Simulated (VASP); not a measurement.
Wanted: the native input for a VASP 6.6.1 run.

- Task: single point
- Functional: PBE
- Potentials or basis: VASP PAW PBE potentials, release 64 (Ni, O, H)
- Cutoff: 520 eV
- k mesh: 10 × 10 × 6
- Occupations: fermi-dirac, width 0.05 eV
- Spin: collinear spin, ferromagnetic start
- Starting moments: [1.0, 0.0, 0.0, 0.0, 0.0] μB
- Further INCAR settings: ALGO = Normal; EDIFF = 1e-07; NBANDS = 24

The structure of NiH2O2 lies in POSCAR:

```
NiH2O2
1.0
    3.1268000000      0.0000000000      0.0000000000
   -1.5634000000      2.7078882326      0.0000000000
    0.0000000000      0.0000000000      4.6060000000
Ni O H
1 2 2
Direct
    0.0000000000      0.0000000000      0.0000000000
    0.6666666667      0.3333333333      0.7847000000
    0.3333333333      0.6666666667      0.2153000000
    0.6666666667      0.3333333333      0.5463000000
    0.3333333333      0.6666666667      0.4537000000
```

These files were run (other wordings do the same):

INCAR

```
PREC = Accurate
ENCUT = 520
EDIFF = 1E-7
ISMEAR = -1
SIGMA = 0.05
LREAL = False
LASPH = True
NELM = 120
ALGO = Normal
ISIF = 2
LWAVE = False
LCHARG = False
ISPIN = 2
MAGMOM = 1 0 0 0 0
LORBIT = 11
LMAXMIX = 4
GGA = PE
NBANDS = 24
```

KPOINTS

```
Automatic mesh
0
Gamma
  10 10 6
```

Potentials or basis: VASP PAW PBE potentials, release 64 (Ni, O, H).

Command:

```console
$ cat potpaw_PBE.64/Ni/POTCAR potpaw_PBE.64/O/POTCAR potpaw_PBE.64/H/POTCAR > POTCAR
$ mpirun -np 1 vasp_std > vasp.out
```

Results of the run:

- Pressure: -7.2 GPa
- Largest force: 3.787 eV/Å
- Band gap on the k mesh: 0.91 eV, indirect (least direct gap 1.31 eV)
- Net moment: 2.00 μB per cell
- Site moments: Ni +1.59; O +0.17; H +0.00 μB
- Valence electrons inside the program's atomic spheres: Ni 8.95; O 5.02; H 0.57

Caveat: a cell with one magnetic atom can't hold antiferromagnetic order, which such compounds often take; forces of over 1 eV/Å show positions far from the minimum, so gaps and moduli don't describe the material at rest.

It took 70 s on 1 thread of Intel(R) Xeon(R) Platinum 8559C (Emerald Rapids), on a shared host, peak memory 0.23 GiB.
